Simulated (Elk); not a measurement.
# BaSn₂ with the speed of light scaled

```yaml
crystal:
  lattice:
    - [4.65200, 0.00000, 0.00000]
    - [-2.32600, 4.02875, 0.00000]
    - [0.00000, 0.00000, 5.54600]
  atoms:
    - { symbol: Ba, position: [0.00000, 0.00000, 0.50000] }
    - { symbol: Sn, position: [0.66667, 0.33333, 0.89694] }
    - { symbol: Sn, position: [0.33333, 0.66667, 0.10306] }
```

The cell is entry 8102994 of the Crystallography Open Database, unrelaxed.

Computed with Elk 11.2.3 (with local patches); functional PBEsol, with spin–orbit coupling. Settings: a Γ-centred 8×8×6 k mesh, Fermi–Dirac smearing of 0.054 eV, R·Kmax = 7.5, lmax = 8, sphere radii Ba 2.82, Sn 2.62 bohr, no spin polarisation. Methods: all-electron APW+lo with Dirac cores.

Elk adds spin–orbit coupling in a second variation, which leaves splittings of heavy p states low (gaps of thallium halides came out 0.2 eV above those of Dirac's equation). Elk's basis wasn't converged run by run.

The speed of light is multiplied by the factor in the first column at a fixed cell: 100 is the non-relativistic limit, and factors under 1 make relativity stronger than in nature. Core levels are depths below the Fermi level (valence top where gapped).

```json
{"c/c0": "0.75", "gap (eV)": "0.06", "Ba 4s (eV)": "256.0", "Ba 4p splitting (eV)": "30.30", "sphere electrons − Z, Ba": "-2.267"}
{"c/c0": "1", "gap (eV)": "0.00", "Ba 4s (eV)": "238.0", "Ba 4p splitting (eV)": "?", "sphere electrons − Z, Ba": "-2.267"}
{"c/c0": "1.5", "gap (eV)": "0.00", "Ba 4s (eV)": "226.8", "Ba 4p splitting (eV)": "6.41", "sphere electrons − Z, Ba": "-2.269"}
{"c/c0": "100", "gap (eV)": "0.00", "Ba 4s (eV)": "?", "Ba 4p splitting (eV)": "0.00", "sphere electrons − Z, Ba": "-2.271"}
```

Question: What belongs in the row "1", column "Ba 4p splitting (eV)"?

Answer: 15.41.

Question: What belongs in the row "100", column "Ba 4s (eV)"?

Answer: 218.9.

Question: One more run gave gap (eV) = 0.00, Ba 4s (eV) = 229.7, Ba 4p splitting (eV) = 8.69, sphere electrons − Z, Ba = -2.268. By which factor was the speed of light scaled?

Answer: 1.3. The s level of the table deepens steadily as c falls, which places it among the rows.

Question: How does the Ba 4p splitting scale with c?

Answer: From c/c0 = 0.75 to 1.5 it falls from 30.30 to 6.41 eV, a power of c^-2.24. First-order theory gives c^−2; the excess comes from higher orders in (Z/c)², which pull the p1/2 state in.

Cost: 5 timed runs behind this (inputs of 3 atoms) took 4 to 5.5 min of wall time each (median 4.9 min), on one thread of Arm Neoverse V1. Launch command: `OMP_NUM_THREADS=1 elk`. The hosts were shared, so the times are rough.
